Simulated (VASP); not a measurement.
Crystal: SiC (Moissanite 3C).

```xyz
2
Lattice="0.0000 2.1790 2.1790 2.1790 0.0000 2.1790 2.1790 2.1790 0.0000" Properties=species:S:1:pos:R:3 pbc="T T T"
Si    0.0000    0.0000    0.0000
C     3.2685    3.2685    3.2685
```

Base run:

* Program: VASP 6.6.1
* Functional: LAK
* Potentials or basis: VASP PAW PBE potentials, release 64 (Si, C)
* Cutoff: 520 eV
* k mesh: 10 × 10 × 10
* Occupations: fermi-dirac, width 0.05 eV
* Spin: no spin polarisation

Its results: band gap on the k mesh 2.18 eV, indirect (least direct gap 5.54 eV); pressure 1.3 GPa.

**Question.** After a change of settings the same cell gave: band gap on the k mesh 1.36 eV, indirect (least direct gap 4.54 eV); pressure 3.2 GPa. Which change was it?
A. functional from LAK to AM05; further incar settings from ALGO = Normal; EDIFF = 1e-06; NBANDS = 11 to ALGO = Normal; EDIFF = 1e-07; NBANDS = 11
B. functional from LAK to PBEsol; further incar settings from ALGO = Normal; EDIFF = 1e-06; NBANDS = 11 to ALGO = Fast; EDIFF = 1e-06; NBANDS = 11
C. functional from LAK to PBE; occupations from fermi-dirac, width 0.05 eV to gaussian, width 0.011 eV

**Answer.** C.

Caveats: the PAW data sets were made with another functional, which shifts forces and pressure a little (some runs).

Cost: 8 timed runs behind this (inputs of 2 atoms) took 8.9 to 50 s of wall time each (median 23 s), on one MPI rank of various AMD EPYC and Intel Xeon processors. For example: PBE single point, 8.9 s; PBEsol band structure, 15 s; PBE band structure (2 runs), 28 to 32 s each; LAK band structure, 50 s. The times give a sense of scale, and aren't a controlled comparison. The hosts were shared, so the times are rough.
